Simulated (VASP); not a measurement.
# MgZnO2 (P3m1) in VASP: further runs

The runs below take MgZnO2 through single point, with PBEsol.

Program: VASP 6.6.1. These are calculated values, not measurements. Logs are shortened: lines on timing, memory, paths and dates and some standing lists are left out, and cuts for length are marked.

## (1) The cell of the first run

It takes space group P3m1 (No. 156, trigonal). Conventional cell: a = 3.322 Å, b = 3.322 Å, c = 5.314 Å, α = 90.00°, β = 90.00°, γ = 120.00°. Mg (site symmetry 3m) is surrounded by 4 O at 1.94 to 2.07 Å. Zn (site symmetry 3m) has 4 O at 1.97 to 2.15 Å as nearest neighbours. O (site symmetry 3m) is surrounded by 1 Mg at 2.07 Å and 3 Zn at 2.15 Å. O (site symmetry 3m) is surrounded by 3 Mg at 1.94 Å and 1 Zn at 1.97 Å.

The cell comes from a database or a generator and needn't be the stable form of this composition.

## (2) Single point, PBEsol (strained and moved within the space group)

The input, INCAR:

```
SYSTEM = MgZnO2
ALGO = Normal ; EDIFF = 1E-7
ENCUT = 520 ; GGA = PS
ISIF = 2 ; ISMEAR = 0
LASPH = .TRUE. ; LCHARG = .FALSE.
LREAL = .FALSE. ; LWAVE = .FALSE.
NBANDS = 21 ; NELM = 100
PREC = Accurate ; SIGMA = 0.02
```

The input, KPOINTS:

```
k-points
0
G
  9 9 6
  0 0 0
```

The input, POSCAR:

```
MgZnO2
1.0
    3.3223950036      0.0000000000      0.0000000000
   -1.6611975018      2.8772784745      0.0000000000
    0.0000000000      0.0000000000      5.3135424550
Mg Zn O
1 1 2
Direct
    0.3333333300      0.6666666700      0.4670780102
    0.6666666700      0.3333333300      0.0387992434
    0.3333333300      0.6666666700      0.8557680468
    0.6666666700      0.3333333300      0.4103546996
```

Potentials or basis: VASP PAW PBE potentials, release 64 (Mg, Zn, O).

On the command line:

```sh
$ cat potpaw_PBE.64/Mg/POTCAR potpaw_PBE.64/Zn/POTCAR potpaw_PBE.64/O/POTCAR > POTCAR
$ mpirun -np 1 vasp_std > vasp.out
```

OUTCAR:

```text
SYSTEM = MgZnO2
   EDIFF = 1E-7
   ENCUT = 520
   GGA = PS
   ISIF = 2
   ISMEAR = 0
   LASPH = .TRUE.
   LREAL = .FALSE.
   NELM = 100
   PREC = Accurate

 ion  position               nearest neighbor table
   1  0.333  0.667  0.467-   4 1.94   4 1.94   4 1.94   3 2.07   2 2.98   2 2.98   2 2.98
   2  0.667  0.333  0.039-   4 1.97   3 2.15   3 2.15   3 2.15   1 2.98   1 2.98   1 2.98
   3  0.333  0.667  0.856-   1 2.07   2 2.15   2 2.15   2 2.15
   4  0.667  0.333  0.410-   1 1.94   1 1.94   1 1.94   2 1.97

  LATTYP: Found a hexagonal cell.
 ALAT       =     3.3223950036
 C/A-ratio  =     1.5993108734

  Lattice vectors:

 A1 = (   3.3223950036,   0.0000000000,   0.0000000000)
 A2 = (  -1.6611975018,   2.8772784745,   0.0000000000)
 A3 = (   0.0000000000,   0.0000000000,   5.3135424550)

Analysis of symmetry for initial positions (statically):
=====================================================================
 Subroutine PRICEL returns:
 Original cell was already a primitive cell.

 Routine SETGRP: Setting up the symmetry group for a
 hexagonal supercell.

 Subroutine GETGRP returns: Found  6 space group operations
 (whereof  6 operations were pure point group operations)
 out of a pool of 24 trial point group operations.

The static configuration has the point symmetry C_3v.

Analysis of symmetry for dynamics (positions and initial velocities):
=====================================================================
 Subroutine PRICEL returns:
 Original cell was already a primitive cell.

 Routine SETGRP: Setting up the symmetry group for a
 hexagonal supercell.

 Subroutine GETGRP returns: Found  6 space group operations
 (whereof  6 operations were pure point group operations)
 out of a pool of 24 trial point group operations.

The dynamic configuration has the point symmetry C_3v.

 Subroutine INISYM returns: Found  6 space group operations
 (whereof  6 operations are pure point group operations),
 and found     1 'primitive' translations

----------------------------------------------------------------------------------------

                                     Primitive cell

  volume of cell :      50.7946

  direct lattice vectors                    reciprocal lattice vectors
     3.322395004  0.000000000  0.000000000     0.300987691  0.173775324  0.000000000
    -1.661197502  2.877278475  0.000000000     0.000000000  0.347550649  0.000000000
     0.000000000  0.000000000  5.313542455     0.000000000  0.000000000  0.188198365

  length of vectors
     3.322395004  3.322395004  5.313542455     0.347550649  0.347550649  0.188198365

  position of ions in fractional coordinates (direct lattice)
     0.333333330  0.666666670  0.467078010
     0.666666670  0.333333330  0.038799243
     0.333333330  0.666666670  0.855768047
     0.666666670  0.333333330  0.410354700

  ion indices of the primitive-cell ions
   primitive index   ion index
                 1           1
                 2           2
                 3           3
                 4           4

----------------------------------------------------------------------------------------

 KPOINTS: k-points

Automatic generation of k-mesh.
 Grid dimensions read from file:
 generate k-points for:    9    9    6

 Generating k-lattice:

  Cartesian coordinates                     Fractional coordinates (reciprocal lattice)
     0.033443077  0.019308369  0.000000000     0.111111111  0.000000000  0.000000000
     0.000000000  0.038616739  0.000000000     0.000000000  0.111111111  0.000000000
     0.000000000  0.000000000  0.031366394     0.000000000  0.000000000  0.166666667

  Length of vectors
     0.038616739  0.038616739  0.031366394

  Shift w.r.t. Gamma in fractional coordinates (k-lattice)
     0.000000000  0.000000000  0.000000000

 Subroutine IBZKPT returns following result:
 ===========================================

 Found     62 irreducible k-points:

 Following reciprocal coordinates:
            Coordinates               Weight
  0.000000  0.000000  0.000000      1.000000
  0.111111  0.000000  0.000000      6.000000
  0.222222  0.000000  0.000000      6.000000
  0.333333  0.000000  0.000000      6.000000
  0.444444  0.000000  0.000000      6.000000
  0.111111  0.111111  0.000000      6.000000
[... 16 lines left out ...]
  0.222222  0.111111  0.166667     12.000000
 -0.111111  0.333333  0.166667     12.000000
 [... further k-points ...]
   k-points           NKPTS =     62   k-points in BZ     NKDIM =     62   number of bands    NBANDS=     21
   number of dos      NEDOS =    301   number of ions     NIONS =      4
   total plane-waves  NPLWV =  31360
   dimension x,y,z NGX =    28 NGY =   28 NGZ =   40
   dimension x,y,z NGXF=    56 NGYF=   56 NGZF=   80
   ions per type =               1   1   2
   NGX,Y,Z   is equivalent  to a cutoff of  14.01, 14.01, 12.51 a.u.
   NGXF,Y,Z  is equivalent  to a cutoff of  28.02, 28.02, 25.03 a.u.
 SYSTEM =  MgZnO2
   PREC   = accura    normal or accurate (medium, high low for compatibility)
   ISTART =      0    job   : 0-new  1-cont  2-samecut
   ICHARG =      2    charge: 1-file 2-atom 10-const
   ISPIN  =      1    spin polarized calculation?
   LNONCOLLINEAR =      F non collinear calculations
   LSORBIT =      F    spin-orbit coupling
   LASPH  =      T    aspherical Exc in radial PAW
   ENCUT  =  520.0 eV  38.22 Ry    6.18 a.u.   6.18  6.18  9.88*2*pi/ulx,y,z
   NELM   =    100;   NELMIN=  2; NELMDL= -5     # of ELM steps
   EDIFF  = 0.1E-06   stopping-criterion for ELM
   LREAL  =      F    real-space projection
   EDIFFG = 0.1E-05   stopping-criterion for IOM
   NSW    =      0    number of steps for IOM
   IBRION =     -1    ionic relax: 0-MD 1-quasi-New 2-CG
   NFREE  =      0    steps in history (QN), initial steepest desc. (CG)
   ISIF   =      2    stress and relaxation
   ISYM   =      2    0-nonsym 1-usesym 2-fastsym
   POTIM  = 0.5000    time-step for ionic-motion
   TEBEG  =    0.0;   TEEND  =   0.0 temperature during run
   PSTRESS=    0.0 pullay stress
   NELECT =      26.0000    total number of electrons
   NUPDOWN=      -1.0000    fix difference up-down
   EMIN   =  10.00;   EMAX   =-10.00  energy-range for DOS
   EFERMI =   0.00;   METHOD = LEGACY
   ISMEAR =     0;   SIGMA  =   0.02  broadening in eV -4-tet -1-fermi 0-gaus
   EFERMI_NEDOS =   21; number of points for ismear=-14 and -15
   IALGO  =     38    algorithm
   IMIX   =      4    mixing-type and parameters
     AMIX     =   0.40;   BMIX     =  1.00
     AMIX_MAG =   1.60;   BMIX_MAG =  1.00
  volume/ion in A,a.u.               =      12.70        85.69
  Fermi-wavevector in a.u.,A,eV,Ry     =   1.309564  2.474718 23.333431  1.714959
  Thomas-Fermi vector in A             =   2.440154
   LORBIT       =      0    0 simple, 1 ext, 2 COOP (PROOUT), +10 PAW based schemes
   GGA     = PS    functional components
   LHFCALC =     F    Hartree Fock is set to
   AEXX    =    0.0000 exact exchange contribution
   IVDW    =     0    specifies the selected vdW correction
   LEPSILON=     F    determine dielectric tensor
   LRPA    =     F    only Hartree local field effects (RPA)
 non-spin polarized calculation
 Gauss-broadening in eV      SIGMA  =   0.02
  energy-cutoff  :      520.00
  volume of cell :       50.79
 maximum number of plane-waves:      1387
 NGX is ok and might be reduce to    28
   NGX = 13   NGY = 13   NGZ = 19

 number of electron      26.0000009 magnetization

 Free energy of the ion-electron system (eV)
  ---------------------------------------------------
  ext. energy  EPLUGINS =         0.00000000
  ---------------------------------------------------
  free energy    TOTEN  =       -21.28432367 eV

  energy without entropy =      -21.28432367  energy(sigma->0) =      -21.28432367

 E-fermi :   1.1789     XC(G=0): -10.2745

 val. band max:        1.0028079734   @ k =   0.0000   0.0000   0.0000
 cond. band min:       2.0304900496   @ k =   0.0000   0.0000   0.0000
 fundamental gap:      1.0276820761
 Fermi energy:         1.1788781550

 k-point     1 :       0.0000    0.0000    0.0000
  band No.  band energies     occupation
      1     -16.6457      2.00000
      2     -15.0398      2.00000
      3      -4.1017      2.00000
      4      -4.0829      2.00000
      5      -4.0829      2.00000
      6      -4.0185      2.00000
[... 13 lines left out ...]
     20      14.4511      0.00000
     21      15.5901      0.00000

 k-point     2 :       0.1111    0.0000    0.0000
  band No.  band energies     occupation
      1     -16.5978      2.00000
      2     -15.0059      2.00000
      3      -4.1248      2.00000
      4      -4.0594      2.00000
      5      -4.0551      2.00000
      6      -3.9677      2.00000
[... 13 lines left out ...]
     20      14.9187      0.00000
     21      15.9794      0.00000

 k-point     3 :       0.2222    0.0000    0.0000
  band No.  band energies     occupation
      1     -16.4743      2.00000
      2     -14.9188      2.00000
      3      -4.1833      2.00000
      4      -4.0249      2.00000
      5      -3.9981      2.00000
      6      -3.9624      2.00000
[... 13 lines left out ...]
     20      14.7153      0.00000
     21      15.7035      0.00000

 k-point     4 :       0.3333    0.0000    0.0000
  band No.  band energies     occupation
      1     -16.3289      2.00000
      2     -14.8175      2.00000
      3      -4.2469      2.00000
      4      -4.0405      2.00000
      5      -3.9831      2.00000
      6      -3.9704      2.00000
[... 13 lines left out ...]
     20      13.5274      0.00000
     21      16.2410      0.00000

 k-point     5 :       0.4444    0.0000    0.0000
  band No.  band energies     occupation
      1     -16.2310      2.00000
      2     -14.7500      2.00000
      3      -4.3003      2.00000
      4      -4.0905      2.00000
      5      -3.9719      2.00000
      6      -3.9522      2.00000
[... 13 lines left out ...]
     20      13.4291      0.00000
     21      16.4444      0.00000

 k-point     6 :       0.1111    0.1111    0.0000
  band No.  band energies     occupation
      1     -16.5121      2.00000
      2     -14.9454      2.00000
      3      -4.1407      2.00000
      4      -4.0609      2.00000
      5      -4.0302      2.00000
      6      -3.9264      2.00000
[... 13 lines left out ...]
     20      15.0887      0.00000
     21      15.4365      0.00000

 k-point     7 :       0.2222    0.1111    0.0000
  band No.  band energies     occupation
      1     -16.3774      2.00000
      2     -14.8510      2.00000
      3      -4.1876      2.00000
      4      -4.0547      2.00000
      5      -3.9978      2.00000
      6      -3.9386      2.00000
[... 13 lines left out ...]
     20      14.0659      0.00000
     21      15.7886      0.00000
[... 291 lines left out ...]
      1     -16.2271      2.00000
      2     -14.7514      2.00000
      3      -4.3804      2.00000
      4      -4.0781      2.00000
      5      -3.9810      2.00000
      6      -3.9595      2.00000
[... 13 lines left out ...]
     20      13.3094      0.00000
     21      15.9892      0.00000

 k-point    21 :       0.0000    0.4444    0.1667
  band No.  band energies     occupation
      1     -16.2271      2.00000
      2     -14.7514      2.00000
      3      -4.3412      2.00000
      4      -4.0664      2.00000
      5      -4.0462      2.00000
      6      -3.9826      2.00000
[... 13 lines left out ...]
     20      13.4868      0.00000
     21      15.9535      0.00000

 k-point    22 :       0.1111    0.1111    0.1667
  band No.  band energies     occupation
      1     -16.5001      2.00000
      2     -14.9608      2.00000
      3      -4.2229      2.00000
      4      -4.1412      2.00000
      5      -4.0293      2.00000
      6      -3.9025      2.00000
[... 13 lines left out ...]
     20      14.8859      0.00000
     21      15.4204      0.00000

 k-point    23 :       0.2222    0.1111    0.1667
  band No.  band energies     occupation
      1     -16.3691      2.00000
      2     -14.8597      2.00000
      3      -4.2494      2.00000
      4      -4.1178      2.00000
      5      -3.9998      2.00000
      6      -3.9277      2.00000
[... 13 lines left out ...]
     20      13.9548      0.00000
     21      15.5594      0.00000

 k-point    24 :      -0.1111    0.3333    0.1667
  band No.  band energies     occupation
      1     -16.3691      2.00000
      2     -14.8597      2.00000
      3      -4.1915      2.00000
      4      -4.1683      2.00000
      5      -4.0195      2.00000
      6      -3.9453      2.00000
[... 13 lines left out ...]
     20      14.2120      0.00000
     21      16.0207      0.00000

 [... further k-points ...]
[... 5 lines left out ...]
  --------------------------------------------------------------------------------------
  -------------------------------------------------------------------------------------
  Total       -1.7824722     -1.7824722     -3.5259823      0.0000000      0.0000000      0.0000000
  in kB      -56.2232608    -56.2232608   -111.2175672      0.0000000      0.0000000      0.0000000
  external PRESSURE =     -74.5546963 kB  Pullay stress =       0.0000000 kB

 VOLUME and BASIS-vectors are now :
 -----------------------------------------------------------------------------
  energy-cutoff  :      520.00
  volume of cell :       50.79
      direct lattice vectors                 reciprocal lattice vectors
     3.322395004  0.000000000  0.000000000     0.300987691  0.173775324  0.000000000
    -1.661197502  2.877278475  0.000000000     0.000000000  0.347550649  0.000000000
     0.000000000  0.000000000  5.313542455     0.000000000  0.000000000  0.188198365

 POSITION                                       TOTAL-FORCE (eV/Angst)
 -----------------------------------------------------------------------------------
     -0.00000      1.91819      2.48184        -0.000000      0.000000      2.018158
      1.66120      0.95909      0.20616        -0.000000     -0.000000     -2.472114
     -0.00000      1.91819      4.54716         0.000000      0.000000      1.972019
      1.66120      0.95909      2.18044         0.000000      0.000000     -1.518063
 -----------------------------------------------------------------------------------
    total drift:                               -0.000008      0.000004     -0.001409

  FREE ENERGIE OF THE ION-ELECTRON SYSTEM (eV)
  ---------------------------------------------------
  free  energy   TOTEN  =       -21.2843236678 eV

  energy  without entropy=      -21.2843236678  energy(sigma->0) =      -21.28432367
```

Run time: 52 s. Hardware: 1 thread of Intel Xeon Platinum 8488C (Sapphire Rapids), shared host; peak memory 0.22 GiB.

What came out:

```
Free energy            : -21.2843 eV
Pressure               : -7.5 GPa
Largest force          : 2.472 eV/Å
Band gap on the k mesh : 1.03 eV, direct
```

Forces on the atoms (eV/Å):
```
Mg   0.000  0.000  2.018
Zn   0.000  0.000 -2.472
O    0.000  0.000  1.972
O    0.000  0.000 -1.518
```

Caveat: the PAW data sets were made with another functional, which shifts forces and pressure a little.

## (3) Single point, PBEsol (one atom moved)

The input, INCAR:

```
SYSTEM = MgZnO2
PREC = Accurate
ENCUT = 520
EDIFF = 1E-7
ISMEAR = 0
SIGMA = 0.02
LREAL = .False.
LASPH = .True.
NELM = 100
ALGO = Fast
ISIF = 2
LWAVE = .False.
LCHARG = .False.
GGA = PS
NBANDS = 21
```

The input, KPOINTS:

```
Automatic mesh
0
Gamma
  9 9 6
  0 0 0
```

The input, POSCAR:

```
MgZnO2
1.0
    3.3057012125      0.0000000000      0.0000000000
   -1.6528506062      2.8628212273      0.0000000000
    0.0000000000      0.0000000000      5.2091000000
Mg Zn O
1 1 2
Direct
    0.3333333300      0.6666666700      0.4967400000
    0.6928646035      0.3857291969      0.0031840000
    0.3333333300      0.6666666700      0.8827320000
    0.6666666700      0.3333333300      0.3893440000
```

Potentials or basis: VASP PAW PBE potentials, release 64 (Mg, Zn, O).

On the command line:

```sh
$ cat potpaw_PBE.64/Mg/POTCAR potpaw_PBE.64/Zn/POTCAR potpaw_PBE.64/O/POTCAR > POTCAR
$ mpirun -np 1 vasp_std > vasp.out
```

It took 2.1 min on 1 thread of Intel Xeon Platinum 8488C (Sapphire Rapids), shared host; peak memory 0.29 GiB.

The run converged. Its results:

```
Free energy            : -21.9212 eV
Pressure               : -4.1 GPa
Largest force          : 0.707 eV/Å
Band gap on the k mesh : 1.61 eV, direct
```

Forces in eV/Å, atoms in the order of the input:
```
Mg   0.000  0.039 -0.012
Zn   0.000 -0.677  0.206
O    0.000  0.572 -0.052
O    0.000  0.065 -0.141
```

Stress tensor (GPa, compression positive):
```
-1.76  0.00  0.00
 0.00 -5.84 -0.88
 0.00 -0.88 -4.64
```

Levels at points of the mesh, in eV from the valence-band top:
```csv
k point,band 11,band 12,band 13,band 14,band 15,band 16
"(0.00, 0.00, 0.00)",-0.22,-0.09,0.00,1.61,6.50,8.64
"(0.00, 0.00, 0.50)",-1.14,-0.17,-0.03,3.71,4.78,10.91
```

Caveat: the PAW data sets were made with another functional, which shifts forces and pressure a little; an odd mesh through Γ misses points on the zone boundary, where band edges often lie.
